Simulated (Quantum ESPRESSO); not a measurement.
The system is TiSe.

```
Se Ti
1.0
     3.55900    0.00000    0.00000
    -1.77950    3.08218    0.00000
     0.00000    0.00000    6.22000
Se Ti
2 2
Direct
  0.66667 0.33333 0.75000
  0.33333 0.66667 0.25000
  0.00000 0.00000 0.50000
  0.00000 0.00000 0.00000
```

Base run:

- Program: Quantum ESPRESSO 7.5
- Functional: PBE
- Potentials or basis: SSSP 1.3 efficiency PBE
- Cutoff: 748 eV
- Density cutoff: 5987 eV
- k mesh: 9 × 9 × 5
- Occupations: fermi-dirac, width 0.05 eV
- Spin: no spin polarisation
- Hubbard terms: Ti d U = 6 eV

Its results: band gap on the k mesh none (metal or under the smearing width); pressure 14.5 GPa.

Problem. After a change of settings the same cell gave: band gap on the k mesh none (metal or under the smearing width); pressure 10.6 GPa. Which change was it?
A. hubbard terms from Ti d U = 6 eV to Ti d U = 3 eV
B. hubbard terms from Ti d U = 6 eV to Ti d U = 4 eV
C. hubbard terms from Ti d U = 6 eV to none

Solution. B.

Caveats: U without spin polarisation on a metal has little footing.

Wall-clock times with 4 atoms in the input: PBE single point, 77 s; PBE+U single point (7 runs), 82 s to 2.1 min each. They ran on one thread of Arm Neoverse V1. Launch command of the longest: `OMP_NUM_THREADS=1 pw.x -in pw.in > pw.out`. This isn't a like-for-like benchmark. The hosts were shared with other jobs.
